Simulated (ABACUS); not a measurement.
NaTiS2 under changes of volume

One of the cells (17.873 Å³/atom); the others are scaled copies at fixed shape and fractional positions:

```
Ti S Na
1.0
     1.73450    1.00141    6.86000
    -1.73450    1.00141    6.86000
     0.00000   -2.00283    6.86000
Ti S Na
1 2 1
Direct
  0.00000 0.00000 0.00000
  0.72600 0.72600 0.72600
  0.27400 0.27400 0.27400
  0.50000 0.50000 0.50000
```

| Property | Result |
| --- | --- |
| Program | ABACUS 3.10.1 |
| Functional | PBE |
| Potentials or basis | PseudoDojo NC SR 0.4.1 PBE standard |
| Cutoff | 1211 eV |
| Density cutoff | 4844 eV |
| Basis | plane waves |
| k mesh | 9 × 9 × 9 |
| Occupations | fermi-dirac, width 0.05 eV |
| Spin | no spin polarisation |

```csv
volume (Å³/atom),energy over the lowest point (meV/atom),pressure (GPa),largest force (eV/Å)
16.801,161.66,19.7,4.219
17.158,121.04,16.8,3.899
17.516,86.60,14.2,3.592
17.873,57.73,11.8,3.306
18.231,33.97,9.6,3.038
18.588,?,?,?
18.946,0.00,5.8,2.550
```

Task: What does the run at 18.588 Å³/atom give?

Result: Energy over the lowest point 14.85 meV/atom; pressure 7.6 GPa; largest force 2.786 eV/Å.

Worked out: A Birch-Murnaghan fit of order 3 (a polynomial in V^(-2/3)) to the other rows has no minimum within the range. It gives 14.89 meV/atom at 18.588 Å³/atom, against the run's 14.85, and -dE/dV = 7.6 GPa, against 7.6.

Energies are extrapolated to zero smearing.

Caveats: forces of over 1 eV/Å show positions far from the minimum, so gaps and moduli don't describe the material at rest.

Run times: 7 timed runs behind this (PBE equation of state; inputs of 4 atoms) needed 82 s to 4.9 min of wall time each (median 2.1 min), on 4 MPI ranks of AMD EPYC 9R45 (Zen 5). Launch command: `OMP_NUM_THREADS=1 mpirun -np 4 abacus > log`. The hosts were shared with other jobs, which can slow a run.
